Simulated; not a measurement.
Al2O3:

```
Al O
1.0
     2.88432    0.00000    0.00000
    -1.44216    2.49790    0.00000
     0.00000    0.00000    9.33675
Al O
2 3
Direct
  0.00000 0.00000 0.85001
  0.00000 0.00000 0.14999
  0.33333 0.66667 0.77768
  0.66667 0.33333 0.00000
  0.33333 0.66667 0.22232
```

Measurements of this composition are mostly on another form, of space group No. 167.

| Item | Value |
| --- | --- |
| Program | unnamed code |
| Task | relaxation of cell and atoms |
| Functional | r2SCAN |
| Potentials or basis | built-in PAW |
| Cutoff | 500 eV (not typed: the program's choice for these potentials) |
| k mesh | 11 × 11 × 3 |
| Occupations | fermi-dirac, width 0.05 eV |
| Spin | no spin polarisation |

At the start: volume 13.45 Å³/atom.

Q: Where does the relaxation end?

A: It ends after 17 steps and the volume is 10.82 Å³/atom (-19.6 %); space group P-6m2 (No. 187, to 0.05 Å).

The path:
```csv
step,energy change (eV),largest force (eV/Å),volume (Å³)
1,0.0000,0.3942,67.27
2,-0.0206,0.2380,66.60
3,-0.0295,0.0707,65.61
4,-0.0295,0.1123,65.62
5,-0.0298,0.0186,65.63
6,-0.0302,0.0112,65.00
7,-0.0303,0.0020,64.92
8,-0.0308,0.0398,64.18
9,-0.0330,0.1293,60.99
10,-0.0355,0.2096,57.78
11,-0.0415,0.1018,54.28
12,-0.0435,0.0537,54.41
13,-0.0437,0.0194,54.27
14,-0.0438,0.0023,54.10
15,-0.0380,0.0036,54.10
16,-0.0380,0.0001,54.11
17,-0.0380,0.0001,54.11
```

Final structure:
```yaml
crystal:
  lattice:
    - [2.85567, 0.00000, 0.00000]
    - [-1.42783, 2.47308, 0.00000]
    - [0.00000, 0.00000, 7.66155]
  atoms:
    - { symbol: Al, position: [0.00000, 0.00000, 0.81906] }
    - { symbol: Al, position: [0.00000, 0.00000, 0.18094] }
    - { symbol: O, position: [0.33333, 0.66667, 0.73200] }
    - { symbol: O, position: [0.66667, 0.33333, 0.00000] }
    - { symbol: O, position: [0.33333, 0.66667, 0.26800] }
```

Caveat: the volume moved by over 15 %; the plane-wave basis is chosen anew once the cell has moved, so the energies of steps on either side of that aren't comparable; the PAW data sets come from PBE, with cores solved anew for the run's functional, which leaves a small shift of forces and pressure.

The r2SCAN cell relaxation behind this (5 atoms in its input) took 84 s (wall time) on 2 threads of Arm Neoverse V2, with a peak memory of 0.52 GiB. Launch command: `dft run input.yaml --threads 2 --pin off --max-ram 5632MiB --backend cpu --events-out ev --progress --plain --runs-dir out`. The host was shared, and the program was a development build.
